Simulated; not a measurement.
## MnNi: strain and displacement

```yaml
crystal:
  lattice:
    - [2.98000, 0.00000, 0.00000]
    - [0.00000, 2.98000, 0.00000]
    - [0.00000, 0.00000, 2.98000]
  atoms:
    - { symbol: Mn, position: [0.00000, 0.00000, 0.00000] }
    - { symbol: Ni, position: [0.50000, 0.50000, 0.50000] }
```

Atoms are numbered in the order listed.

The geometry is COD entry 1523523, unchecked; take it as a test cell.

Other magnetic orders may lie lower; this is the state that the run reached.

The calculation used DFT, PBE, all-electron PAW with datasets made for the crystal, scalar-relativistic.

Settings: a Γ-centred 12×12×12 k mesh, Fermi–Dirac smearing of 0.05 eV, cutoff 280 eV (chosen by the program for this cell), spin-polarised from start moments Mn1 4, Ni2 1.5 μB.

The unchanged cell is at -7.90 GPa.

In a metal, stresses and small energies carry noise from the k mesh.

x, y and z are the Cartesian axes of the cell as listed; fractional coordinates follow a strain, and an engineering shear is twice the off-diagonal strain component.

Problem. With this change (equal xy, yz and zx engineering shear strains of +3 %), what becomes of the energy and stress and moment?

Solution. Energy change +9 meV/atom; stress change (xx, yy, zz, yz, xz, xy) 0.35, 0.35, 0.35, -2.45, -2.45, -2.45 GPa, compression positive; moment 4.50 → 4.50 μB.

With xy engineering shear strain of +1 %: energy change under 1 meV/atom; stress change (xx, yy, zz, yz, xz, xy) 0.01, 0.01, 0.02, 0.00, 0.00, -0.91 GPa, compression positive; moment 4.50 → 4.50 μB.

Problem. With this change (atom 2 (Ni) moved by (0.2000, 0.0000, 0.0000) Å), what becomes of the energy and stress and forces and moment?

Solution. Energy change +50 meV/atom; stress change (xx, yy, zz, yz, xz, xy) 0.54, 2.46, 2.46, 0.00, 0.00, 0.00 GPa, compression positive; change of the force on Ni2 (-0.993, 0.000, 0.000) eV/Å; moment 4.50 → 4.47 μB.

Problem. What force constant does this one finite step give for Ni2 along its displacement (all its periodic images move with it)?

Solution. k = −ΔF·u/|u|² = 4.96 eV/Å², so the force pulls the atom back.

Cost: 4 timed runs behind this (inputs of 2 atoms) took 56 s to 2.7 min of wall time each, on one thread (processor not recorded). The program was a development build.
